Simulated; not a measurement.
Starting structure of a cell relaxation (symmetry kept):

```yaml
crystal:
  lattice:
    - [4.38903, 0.00000, 0.00000]
    - [-2.19451, 3.80101, 0.00000]
    - [0.00000, 0.00000, 6.00583]
  atoms:
    - { symbol: Ti, position: [0.00000, 0.00000, 0.49862] }
    - { symbol: Ti, position: [0.00000, 0.00000, 0.99862] }
    - { symbol: Cu, position: [0.66667, 0.33333, 0.27983] }
    - { symbol: Cu, position: [0.33333, 0.66667, 0.77983] }
    - { symbol: Sn, position: [0.66667, 0.33333, 0.74355] }
    - { symbol: Sn, position: [0.33333, 0.66667, 0.24355] }
```

Theory: DFT r2SCAN, scalar-relativistic, plane waves, PAW.

Cutoff 500 eV; k points 9×9×6 on the computed 6-atom cell (Γ-centred); Gaussian smearing, width 0.10 eV; no spin polarisation.

Q: What does it relax to?

A: The volume increases by 0.09 Å³/atom to 16.79 Å³/atom, and the energy falls by 1.2 meV/atom. Final structure:
```yaml
crystal:
  lattice:
    - [4.36667, 0.00000, 0.00000]
    - [-2.18334, 3.78165, 0.00000]
    - [0.00000, 0.00000, 6.10133]
  atoms:
    - { symbol: Ti, position: [0.00000, 0.00000, 0.49290] }
    - { symbol: Ti, position: [0.00000, 0.00000, 0.99290] }
    - { symbol: Cu, position: [0.66667, 0.33333, 0.29290] }
    - { symbol: Cu, position: [0.33333, 0.66667, 0.79290] }
    - { symbol: Sn, position: [0.66667, 0.33333, 0.73620] }
    - { symbol: Sn, position: [0.33333, 0.66667, 0.23620] }
```

Course of the relaxation (steps run on the plane waves of an earlier cell, and the basis is chosen afresh near the end, so energy and pressure can step there; trial steps that raised the energy were taken back; energies are free energies):

```csv
step,E − E_final (meV/atom),largest force component (eV/Å),P (GPa),V (Å³/atom)
1,1.2,0.037,-0.20,16.70
2,0.9,0.049,-0.08,16.70
3,0.5,0.054,0.20,16.70
4,0.3,0.043,0.22,16.81
5,0.0,0.003,0.00,16.79
6,0.0,0.003,0.00,16.79
```

Timing: the r2SCAN cell relaxation behind this (6 atoms in its input) took 5.2 min (wall time) on one thread (processor not recorded). The program was a development build.
